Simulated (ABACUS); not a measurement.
The system is Nd.

```
Nd
1.0
     0.00000    2.60492    2.60492
     2.60492    0.00000    2.60492
     2.60492    2.60492    0.00000
Nd
1
Direct
  0.00000 0.00000 0.00000
```

This isn't the form of Nd at room conditions, which is double hcp.

```yaml
Program: ABACUS 3.10.1
Task: single point
Functional: PBE
Potentials_or_basis: PseudoDojo NC SR 0.4.1 PBE standard, lanthanides 3+ (f in core)
Cutoff: 1361 eV
Density_cutoff: 5442 eV
Basis: DZP LCAO (the cutoffs set its grid)
k_mesh: 9 × 9 × 9
Occupations: fermi-dirac, width 0.05 eV
Spin: collinear spin, ferromagnetic start
Starting_moments: "[1.0] μB"
```

On this cell: net moment 0.00 μB per cell; band gap on the k mesh none (metal or under the smearing width).

The same run follows on a disturbed copy (cell strained at random at fixed volume):

```
Nd
1.0
    -0.02405    2.62729    2.54351
     2.58449   -0.04135    2.56081
     2.57775    2.63785   -0.03461
Nd
1
Direct
  0.99613 0.99627 0.99276
```

What does the disturbed cell give?

The energy (extrapolated to zero smearing) moves by +3.0 meV/atom; net moment 0.00 μB per cell; band gap on the k mesh none (metal or under the smearing width).

Caveats: the atomic orbitals were generated for these runs and aren't a published set; the magnetic or orbital state may not be the lowest; all typed moments are zero, and the program then starts from 1 μB on every atom; spin-orbit coupling is left out, which moves the levels of the heavy elements; the 4f electrons are frozen in the core as for a trivalent ion, so they carry no moment and show no levels; the basis of atomic orbitals isn't converged, which shifts pressures, moduli and gaps.

Of two timed runs behind this (PBE single point), the shorter needed 6.3 s of wall time and the longer 14 s, on 4 MPI ranks of AMD EPYC 9R45 (Zen 5). Launch command: `OMP_NUM_THREADS=1 mpirun -np 4 abacus > log`. The hosts were shared with other jobs, which can slow a run.
